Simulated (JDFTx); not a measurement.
# MnPd (P4/mmm) in JDFTx: convergence with energy threshold

Aim: find how far energy threshold must go before the results for MnPd settle, at PBEsol. This setting moves, with any that are tied to it; all else stays.

Everything below comes from runs of JDFTx 1.7.0 (patched build). Logs are shortened: lines on timing, memory, paths and dates and some standing lists are left out, and cuts for length are marked. The log counts tension as positive stress, the text compression.

## Step 1: Starting point

It takes space group P4/mmm (No. 123, tetragonal). Conventional cell: a = 2.877 Å, b = 2.877 Å, c = 3.585 Å, α = 90.00°, β = 90.00°, γ = 90.00°. Pd (site symmetry 4/mmm) has 8 Mn at 2.71 Å and 4 Pd at 2.88 Å as nearest neighbours. Mn (site symmetry 4/mmm) is surrounded by 8 Pd at 2.71 Å and 4 Mn at 2.88 Å.

## Step 2: With energy threshold 0.001 Ha

The input, MnPd.in:

```
lattice \
    5.4367420605     0.0000000000     0.0000000000 \
    0.0000000000     5.4367420605     0.0000000000 \
    0.0000000000     0.0000000000     6.7746681568
coords-type Cartesian
ion Pd     2.7183710303     2.7183710303     3.3873340784 1
ion Mn     0.0000000000     0.0000000000     0.0000000000 1

ion-species pseudo/Pd.upf
ion-species pseudo/Mn.upf
elec-cutoff 66 528
elec-ex-corr gga-PBEsol
kpoint-folding 4 4 3
elec-smearing Fermi 0.0018374661
elec-n-bands 26
spintype z-spin
initial-magnetic-moments Mn 4
elec-initial-magnetization 4 no
electronic-SCF nIterations 100 energyDiffThreshold 0.001
electronic-minimize nIterations 30 energyDiffThreshold 1e-7
forces-output-coords Cartesian

dump-name run.$VAR
dump End Ecomponents EigStats BandEigs Kpoints Forces Stress
```

Potentials or basis: PseudoDojo-SR-PBEsol-0.4-stringent with smoothed tails.

On the command line:

```sh
jdftx -c 1 -i MnPd.in -o MnPd.out
```

Wall time 2.1 min (1 thread of Arm Neoverse V1, shared host); peak memory 0.2 GiB.

Results:

| Quantity | Value |
| --- | --- |
| Free energy | -6328.9189 eV |
| Pressure | -5.7 GPa |
| Band gap on the k mesh | none (metal or under the smearing width) |
| Net moment | 4.14 μB per cell |
| Absolute moment | 4.26 μB per cell |
| Site moments | Pd +0.34; Mn +3.92 μB |

## Step 3: With energy threshold 0.0001 Ha

Changes to MnPd.in since step 2:

```diff
@@ -18,3 +18,3 @@
 elec-initial-magnetization 4 no
-electronic-SCF nIterations 100 energyDiffThreshold 0.001
+electronic-SCF nIterations 100 energyDiffThreshold 0.0001
 electronic-minimize nIterations 30 energyDiffThreshold 1e-7
```

Potentials or basis: PseudoDojo-SR-PBEsol-0.4-stringent with smoothed tails.

On the command line:

```sh
jdftx -c 1 -i MnPd.in -o MnPd.out
```

Run time: 2.1 min. Hardware: 1 thread of Arm Neoverse V1, shared host; peak memory 0.2 GiB.

What came out:

| Property | Result |
| --- | --- |
| Free energy | -6328.9189 eV |
| Pressure | -5.7 GPa |
| Band gap on the k mesh | none (metal or under the smearing width) |
| Net moment | 4.14 μB per cell |
| Absolute moment | 4.26 μB per cell |
| Site moments | Pd +0.34; Mn +3.92 μB |

## Step 4: With energy threshold 1e-05 Ha

Changes to MnPd.in since step 3:

```diff
@@ -18,3 +18,3 @@
 elec-initial-magnetization 4 no
-electronic-SCF nIterations 100 energyDiffThreshold 0.0001
+electronic-SCF nIterations 100 energyDiffThreshold 1e-05
 electronic-minimize nIterations 30 energyDiffThreshold 1e-7
```

On the command line:

```sh
jdftx -c 1 -i MnPd.in -o MnPd.out
```

It took 2.2 min on 1 thread of Arm Neoverse V1, shared host; peak memory 0.21 GiB.

What came out:

| Quantity | Value |
| --- | --- |
| Free energy | -6328.9189 eV |
| Pressure | -5.6 GPa |
| Band gap on the k mesh | none (metal or under the smearing width) |
| Net moment | 4.15 μB per cell |
| Absolute moment | 4.27 μB per cell |
| Site moments | Pd +0.34; Mn +3.92 μB |

## Step 5: With energy threshold 1e-06 Ha

Changes to MnPd.in since step 4:

```diff
@@ -18,3 +18,3 @@
 elec-initial-magnetization 4 no
-electronic-SCF nIterations 100 energyDiffThreshold 1e-05
+electronic-SCF nIterations 100 energyDiffThreshold 1e-06
 electronic-minimize nIterations 30 energyDiffThreshold 1e-7
```

On the command line:

```sh
jdftx -c 1 -i MnPd.in -o MnPd.out
```

It took 2.3 min on 1 thread of Arm Neoverse V1, shared host; peak memory 0.22 GiB.

Results:

* Free energy: -6328.9189 eV
* Pressure: -5.4 GPa
* Band gap on the k mesh: none (metal or under the smearing width)
* Net moment: 4.15 μB per cell
* Absolute moment: 4.27 μB per cell
* Site moments: Pd +0.34; Mn +3.92 μB

## Step 6: With energy threshold 1e-07 Ha

Changes to MnPd.in since step 5:

```diff
@@ -18,3 +18,3 @@
 elec-initial-magnetization 4 no
-electronic-SCF nIterations 100 energyDiffThreshold 1e-06
+electronic-SCF nIterations 100 energyDiffThreshold 1e-07
 electronic-minimize nIterations 30 energyDiffThreshold 1e-7
```

Potentials or basis: PseudoDojo-SR-PBEsol-0.4-stringent with smoothed tails.

On the command line:

```sh
jdftx -c 1 -i MnPd.in -o MnPd.out
```

Run time: 2.5 min. Hardware: 1 thread of Arm Neoverse V1, shared host; peak memory 0.23 GiB.

What came out:

```
Free energy            : -6328.9189 eV
Pressure               : -5.4 GPa
Band gap on the k mesh : none (metal or under the smearing width)
Net moment             : 4.15 μB per cell
Absolute moment        : 4.27 μB per cell
Site moments           : Pd +0.34; Mn +3.92 μB
```

## Step 7: With energy threshold 1e-08 Ha

Changes to MnPd.in since step 6:

```diff
@@ -18,3 +18,3 @@
 elec-initial-magnetization 4 no
-electronic-SCF nIterations 100 energyDiffThreshold 1e-07
+electronic-SCF nIterations 100 energyDiffThreshold 1e-08
 electronic-minimize nIterations 30 energyDiffThreshold 1e-7
```

On the command line:

```sh
jdftx -c 1 -i MnPd.in -o MnPd.out
```

Run time: 2.6 min. Hardware: 1 thread of Arm Neoverse V1, shared host; peak memory 0.24 GiB.

Results:

* Free energy: -6328.9189 eV
* Pressure: -5.5 GPa
* Band gap on the k mesh: none (metal or under the smearing width)
* Net moment: 4.15 μB per cell
* Absolute moment: 4.27 μB per cell
* Site moments: Pd +0.34; Mn +3.92 μB

## Step 8: With energy threshold 1e-10 Ha

Changes to MnPd.in since step 7:

```diff
@@ -18,3 +18,3 @@
 elec-initial-magnetization 4 no
-electronic-SCF nIterations 100 energyDiffThreshold 1e-08
+electronic-SCF nIterations 100 energyDiffThreshold 1e-10
 electronic-minimize nIterations 30 energyDiffThreshold 1e-7
```

Potentials or basis: PseudoDojo-SR-PBEsol-0.4-stringent with smoothed tails.

On the command line:

```sh
jdftx -c 1 -i MnPd.in -o MnPd.out
```

What it wrote:

```text
*************** JDFTx 1.7.0 (patched build) ***************

Input parsed successfully to the following command list (including defaults):
[... the input with its defaults ...]

---------- Setting up symmetries ----------

Found 16 point-group symmetries of the bravais lattice
Found 16 space-group symmetries with basis
Applied RMS atom displacement 3.53552e-11 bohrs to make symmetries exact.

---------- Initializing the Grid ----------
R =
[      5.43674            0            0  ]
[            0      5.43674            0  ]
[            0            0      6.77467  ]
unit cell volume = 200.247
G =
[    1.15569          0          0  ]
[          0    1.15569          0  ]
[          0          0   0.927453  ]
Minimum fftbox size, Smin = [  60  60  72  ]
Chosen fftbox size, S = [  60  60  72  ]

---------- Initializing tighter grid for wavefunction operations ----------
R =
[      5.43674            0            0  ]
[            0      5.43674            0  ]
[            0            0      6.77467  ]
unit cell volume = 200.247
G =
[    1.15569          0          0  ]
[          0    1.15569          0  ]
[          0          0   0.927453  ]
Minimum fftbox size, Smin = [  40  40  52  ]
Chosen fftbox size, S = [  40  40  54  ]

---------- Exchange Correlation functional ----------
Initalized PBEsol GGA exchange.
Initalized PBEsol GGA correlation.

---------- Setting up pseudopotentials ----------
Width of ionic core gaussian charges (only for fluid interactions / plotting) set to 0

Reading pseudopotential file 'pseudo/Pd.upf':
  'Pd' pseudopotential, 'PBESOL' functional
  Generated using ONCVPSP code by D. R. Hamann
[... 65 lines left out ...]
SCF: Cycle:  5   F: -232.583478345982201   dF: -6.430e-06   |Residual|: 1.320e-03   |deigs|: 1.823e-04
	FillingsUpdate:  mu: +0.635238277  nElectrons: 33.000000  magneticMoment: [ Abs: 4.26882  Tot: +4.14905 ]
SCF: Cycle:  6   F: -232.583478751212084   dF: -4.052e-07   |Residual|: 4.858e-04   |deigs|: 7.101e-05
	FillingsUpdate:  mu: +0.635254194  nElectrons: 33.000000  magneticMoment: [ Abs: 4.26970  Tot: +4.15009 ]
SCF: Cycle:  7   F: -232.583478900073573   dF: -1.489e-07   |Residual|: 1.733e-04   |deigs|: 3.174e-05
	FillingsUpdate:  mu: +0.635253276  nElectrons: 33.000000  magneticMoment: [ Abs: 4.26938  Tot: +4.14969 ]
SCF: Cycle:  8   F: -232.583478930639842   dF: -3.057e-08   |Residual|: 8.304e-05   |deigs|: 2.093e-05
	FillingsUpdate:  mu: +0.635250013  nElectrons: 33.000000  magneticMoment: [ Abs: 4.26895  Tot: +4.14921 ]
SCF: Cycle:  9   F: -232.583478939929961   dF: -9.290e-09   |Residual|: 2.185e-05   |deigs|: 1.768e-05
	FillingsUpdate:  mu: +0.635249548  nElectrons: 33.000000  magneticMoment: [ Abs: 4.26888  Tot: +4.14910 ]
SCF: Cycle: 10   F: -232.583478941092494   dF: -1.163e-09   |Residual|: 1.064e-05   |deigs|: 1.337e-05
	FillingsUpdate:  mu: +0.635250022  nElectrons: 33.000000  magneticMoment: [ Abs: 4.26889  Tot: +4.14909 ]
SCF: Cycle: 11   F: -232.583478941558269   dF: -4.658e-10   |Residual|: 7.221e-06   |deigs|: 1.855e-05
	FillingsUpdate:  mu: +0.635250426  nElectrons: 33.000000  magneticMoment: [ Abs: 4.26888  Tot: +4.14908 ]
SCF: Cycle: 12   F: -232.583478941668034   dF: -1.098e-10   |Residual|: 2.619e-06   |deigs|: 1.187e-05
	FillingsUpdate:  mu: +0.635250392  nElectrons: 33.000000  magneticMoment: [ Abs: 4.26889  Tot: +4.14909 ]
SCF: Cycle: 13   F: -232.583478941703305   dF: -3.527e-11   |Residual|: 1.366e-06   |deigs|: 9.493e-06
	FillingsUpdate:  mu: +0.635250428  nElectrons: 33.000000  magneticMoment: [ Abs: 4.26889  Tot: +4.14909 ]
SCF: Cycle: 14   F: -232.583478941718198   dF: -1.489e-11   |Residual|: 5.249e-07   |deigs|: 1.497e-05
SCF: Converged (|Delta E|<1.000000e-10 for 2 iters).

Setting wave functions to eigenvectors of Hamiltonian

# Stress tensor in Cartesian coordinates [Eh/a0^3]:
[   0.00022648            0            0  ]
[            0   0.00022648            0  ]
[            0            0  0.000102511  ]

# Ionic positions in cartesian coordinates:
ion Pd   2.718371030275000   2.718371030275000   3.387334078400000 1
ion Mn   0.000000000025000   0.000000000025000   0.000000000000000 1

# Forces in Cartesian coordinates:
force Pd  -0.000000000000000   0.000000000000000   0.000000000000000 1
force Mn  -0.000000000000000  -0.000000000000000   0.000000000000000 1

# Energy components:
   Eewald =     -170.0717590150402430
       EH =       54.4185395517959023
     Eloc =     -182.2639900113519502
      Enl =       -3.8815122315895181
      Exc =      -39.0748078375048991
 Exc_core =       11.7659329592668858
       KE =       96.5248087719901235
-------------------------------------
     Etot =     -232.5827878124337076
       TS =        0.0006911292844780
-------------------------------------
        F =     -232.5834789417181980

IonicMinimize: Iter:   0  F: -232.583478941718198  |grad|_K:  0.000e+00
IonicMinimize: Converged (|grad|_K<1.000000e-04).

#--- Lowdin population analysis ---
# oxidation-state Pd +0.590
# magnetic-moments Pd +0.336
# oxidation-state Mn +0.057
# magnetic-moments Mn +3.918

Dumping 'run.eigStats' ...
	eMin: -2.481065 at state 0 ( [ +0.000000 +0.000000 +0.000000 ] spin 1 )
	HOMO: +0.632771 at state 7 ( [ +0.250000 +0.250000 +0.333333 ] spin 1 )
	mu  : +0.635250
	LUMO: +0.635294 at state 21 ( [ +0.250000 +0.500000 +0.333333 ] spin -1 )
	eMax: +1.336018 at state 17 ( [ +0.000000 +0.500000 +0.333333 ] spin -1 )
	HOMO-LUMO gap: +0.002522
	Optical gap  : +0.014285 at state 21 ( [ +0.250000 +0.500000 +0.333333 ] spin -1 )
Done!
```

Wall time 3 min (1 thread of Arm Neoverse V1, shared host); peak memory 0.24 GiB.

What came out:

| Property | Result |
| --- | --- |
| Free energy | -6328.9189 eV |
| Pressure | -5.4 GPa |
| Band gap on the k mesh | none (metal or under the smearing width) |
| Net moment | 4.15 μB per cell |
| Absolute moment | 4.27 μB per cell |
| Site moments | Pd +0.34; Mn +3.92 μB |

## Step 9: The series at a glance

```tsv
energy threshold	energy less the tightest run, at zero smearing (meV/atom)	pressure (GPa)	SCF cycles	CPU time (s)	peak memory (GiB)
0.001 Ha	0.02	-5.66	6	130	0.2
0.0001 Ha	0.02	-5.66	6	130	0.2
1e-05 Ha	0.00	-5.56	7	130	0.21
1e-06 Ha	0.00	-5.44	8	140	0.22
1e-07 Ha	0.00	-5.45	10	150	0.23
1e-08 Ha	0.00	-5.45	11	150	0.24
1e-10 Ha	0.00	-5.45	15	180	0.24
```

Against the tightest run, the energy stays within 1 meV/atom from 0.001 Ha on; the pressure stays within 0.1 GPa from 1e-06 Ha on. The tightest run that finished is the yardstick and may itself not be fully converged.

Caveats: all runs use coarse meshes; this set's palladium file may shift the pressure by some GPa.
